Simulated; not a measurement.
## One input on several machines: HSE06, HfNCl (R-3m)

Program: an electronic-structure code. No other job shared the machine, and each run was timed once from launch to exit. Hardware: an Arm Neoverse N1 node (56 of its 64 cores, memory capped at 64 GiB); a node with eight NVIDIA H100 80GB cards and 96 AMD EPYC 7R13 cores. Times and memory are rounded to two significant figures, and ratios are formed from the unrounded values. A row is a single run, so small differences between rows aren't established. Precision is the program's default, which can work at lower precision in parts of a run. Card memory is the largest of readings taken every 0.4 s, so short peaks can be missed, and it isn't given for runs under about 3 s. It shows what a run took, which needn't be the least that it can run in: the program holds more work at once where threads and free memory allow.

Commands are shown without the flags for output files and display.

The folder soft_1 holds one of the program's own sets of PAW files, generated with PBE and used with every functional where the input names it. For this functional the program regenerates the frozen cores at set-up.

* atoms: 6
* valence electrons: 76
* cell volume: 104.8 Å³
* cutoff (chosen by the program): 420 eV
* k mesh: 6×6×6
* k points solved: 32
* symmetry operations used (translations within a supercell counted): 12
* plane waves at Γ: 2011
* dense FFT grid: 24×24×72
* bands at the start: 46
* spin: none
* first density: superposed atoms

Input used:

```yaml
crystal:
  lattice:
    - [1.782293, 1.029008, 9.523158]
    - [-1.782293, 1.029008, 9.523158]
    - [0.000000, -2.058015, 9.523158]
  atoms:
    - { symbol: Hf, position: [0.878763, 0.878763, 0.878763] }
    - { symbol: Hf, position: [0.121237, 0.121237, 0.121237] }
    - { symbol: "N", position: [0.803442, 0.803442, 0.803442] }
    - { symbol: "N", position: [0.196558, 0.196558, 0.196558] }
    - { symbol: Cl, position: [0.608599, 0.608599, 0.608599] }
    - { symbol: Cl, position: [0.391401, 0.391401, 0.391401] }
kpoints:
  mp_grid: { grid: [6, 6, 6] }
hamiltonian:
  xc: hse06
  pseudopotentials: { paw: { folder: soft_1 } }
scf:
  occupations: { method: fixed }
output: { eigenvalues: true }
```

The log of this input tells: exchange on 24×24×64 points. «exchange on a×b×c points»: exact exchange forms its pair densities on this grid and not on the dense one, without the augmentation charges, which are treated apart.

```
          machine share                                                              command  wall time  SCF clock  outside it  CPU time  SCF iterations  exchange cycles  threads  the cards share  host memory (GiB)  fullest card (GiB)           remarks
56 threads, Neoverse N1  taskset -c 8-63 dft run input.yaml --backend cpu --max-ram 64GiB       13 s       10 s       3.0 s   6.9 min              23                2       56                                 6.1                      band table 1.6 s
               8 × H100                     dft run input.yaml --backend cuda --devices 8       17 s      8.8 s       8.6 s      54 s              23                2      8×8         k points                5.4                  15  band table 5.5 s
```

The SCF clock is the program's own. It runs from the start of the first SCF loop to the final result and holds forces, stress, later SCFs and response steps. Outside it lie start-up, exit and the set-up ahead of the first loop, which depends on the cell and the method.

SCF iterations are those that the program logged, summed over all steps and exchange cycles of a run; an SCF made in search of a lower state can go uncounted. A hybrid's count includes the PBE SCF that it starts from.

«band table a s»: behind the SCF the program solved its bands further for a band table, asked for or not, which took a s of the SCF clock (told where that is 5 % of it or more). Threads written as a×b are a pools of b host workers, as the log lists them; the log's own count of threads can differ.

Among these rows the slowest by wall time (8 × H100) takes 1.3 times as long as the fastest (56 threads, Neoverse N1). Up to 50 % of a wall time lies outside the SCF clock (8 × H100), so the wall times show the speed at the clocked work only in part. On the SCF clock alone the slowest (56 threads, Neoverse N1) takes 1.2 times as long as the fastest (8 × H100).

Q: How long does the same input take on 1 × H100 (dft run input.yaml --backend cuda --devices 1)?

A: 8.6 s, in 23 SCF iterations, 0.49 times the time on 8 × H100; peak host memory 2.6 GiB, 16 GiB on the fullest card. Of the wall time 5.2 s is on the SCF clock and 3.4 s outside. On the SCF clock alone it is 0.59 times that on 8 × H100 (5.2 s against 8.8 s). It made 2 exchange cycles. Remarks: band table 1.9 s.
